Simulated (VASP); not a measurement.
# K₂S: G0W0 on PBE, by tags set and frequency points

K₂S, Fm-3m (no. 225), 3 atoms in the cell. PBE, GW; PAW potentials K_sv_GW, S_GW (PBE set).

| Tags set | Frequency points | Quasiparticle gap on the mesh (eV) | Gap of the starting point on the mesh (eV) | Quasiparticle gap at the zone centre (eV) | Starting gap at the zone centre (eV) | Correction of the gap between the band edges on the mesh (eV) | Time (s) |
|---|---|---|---|---|---|---|---|
| NOMEGA = 48, OMEGAMAX left out | 48 | 3.83 | 2.35 | 4.01 | 2.54 | 1.49 | 10 |
| NOMEGA = 48, OMEGAMAX = 30 | 48 | 3.90 | 2.35 | 4.08 | 2.54 | 1.55 | 9.7 |
| NOMEGA = 96, OMEGAMAX left out | 96 | 3.77 | 2.35 | 3.95 | 2.54 | 1.42 | 11 |
| NOMEGA = 96, OMEGAMAX = 30 | 96 | 3.78 | 2.35 | 3.96 | 2.54 | 1.43 | 11 |
| NOMEGA = 96, OMEGAMAX = 20 | 96 | 3.75 | 2.35 | 3.93 | 2.54 | 1.40 | 12 |
| NOMEGA = 96, OMEGAMAX = 60 | 96 | 3.89 | 2.35 | 4.07 | 2.54 | 1.54 | 11 |
| NOMEGA = 200, OMEGAMAX left out | 200 | 3.77 | 2.35 | 3.90 | 2.54 | 1.43 | 13 |
| NOMEGA = 200, OMEGAMAX = 30 | 200 | 3.74 | 2.35 | 3.94 | 2.54 | 1.40 | 14 |

Limits: band edges that lie off the 2 × 2 × 2 mesh are missed.

## Input of the first row

INCAR.step1:
```
ALGO = Normal
EDIFF = 1E-8
ENCUT = 300
GGA = PE
ISMEAR = 0
LASPH = True
LCHARG = False
LREAL = False
LWAVE = True
NELM = 150
PREC = Accurate
SIGMA = 0.05
```

INCAR.step2, as INCAR.step1 but for:
```
- ALGO = Normal
- NELM = 150
+ ALGO = Exact
+ ISTART = 1
+ LOPTICS = True
+ NBANDS = 240
+ NELM = 1
```

INCAR.step3:
```
ALGO = EVGW0
ENCUT = 300
ENCUTGW = 100
GGA = PE
ISMEAR = 0
ISTART = 1
LASPH = True
LCHARG = False
LREAL = False
LWAVE = False
NBANDS = 240
NBANDSGW = 16
NELMGW = 1
NOMEGA = 48
PREC = Accurate
PRECFOCK = Fast
SIGMA = 0.05
```

KPOINTS:
```
k-points
0
Gamma
  2 2 2
```

POSCAR:
```
K2S
1.0
    0.0000000000      3.7069394613      3.7069394613
    3.7069394613      0.0000000000      3.7069394613
    3.7069394613      3.7069394613      0.0000000000
K S
2 1
Direct
    0.2500000000      0.2500000000      0.2500000000
    0.7500000000      0.7500000000      0.7500000000
    0.0000000000      0.0000000000      0.0000000000
```

Commands (each step's output is kept before the next begins):
```
cat potpaw_PBE.64/K_sv_GW/POTCAR potpaw_PBE.64/S_GW/POTCAR > POTCAR
cp INCAR.step1 INCAR
mpirun -np 4 vasp_std > vasp.out
cp INCAR.step2 INCAR
mpirun -np 4 vasp_std > vasp.out
cp INCAR.step3 INCAR
mpirun -np 4 vasp_std > vasp.out
```

Changes of the last row against the first:
```
(step 3)
- NOMEGA = 48
+ NOMEGA = 200
+ OMEGAMAX = 30
```

VASP 6.6.1 took 10 s on 4 cores (Intel Xeon 6975P-C (Granite Rapids)), a shared host.
